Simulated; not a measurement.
## Two states of CuAgO2

```
CELL_PARAMETERS angstrom
5.94697 0.00000 0.00000
0.00000 2.84508 0.00000
-1.91476 0.00000 5.85612
ATOMIC_POSITIONS crystal
O 0.29690 0.50400 0.35610
O 0.70310 0.00400 0.14390
O 0.70310 0.49600 0.64390
O 0.29690 0.99600 0.85610
Cu 0.50000 0.00000 0.50000
Cu 0.50000 0.50000 0.00000
Ag 0.00000 0.00000 0.00000
Ag 0.00000 0.50000 0.50000
```

Method: r2SCAN, with U_eff = 4.67 eV on Cu d (all-electron-ortho-atomic projectors); PAW, plane waves to 500 eV, 3×6×3 Γ-centred mesh, fermi-dirac occupations (width 0.1 eV), atoms fixed.

State A: Cu5 up, Cu6 up (collinear spin). State B: Cu5 up, Cu6 down (collinear spin).

**Question.** Compare the two self-consistent states.

**Answer.** State A is lower by 1.4 meV an atom at zero smearing. So small a gap isn't resolved on this mesh where a state is a metal.

```tsv
state	free energy (meV/atom)	largest moment in a small sphere (μB)	net moment (μB/cell)	gap on mesh (eV)	pressure (GPa)	largest force (eV/Å)
A	0.0	0.34	0.12	metal	-6.3	0.37
B	1.7	0.32	0.00	metal	-6.4	0.36
```

Origin: a database entry at a rescaled volume. Caveats: the k mesh is coarse if the cell is a metal.

Of two timed runs behind this (inputs of 8 atoms), the shorter needed 1.9 min of wall time and the longer 2.6 min, on one thread (processor not recorded). The program was a development build.
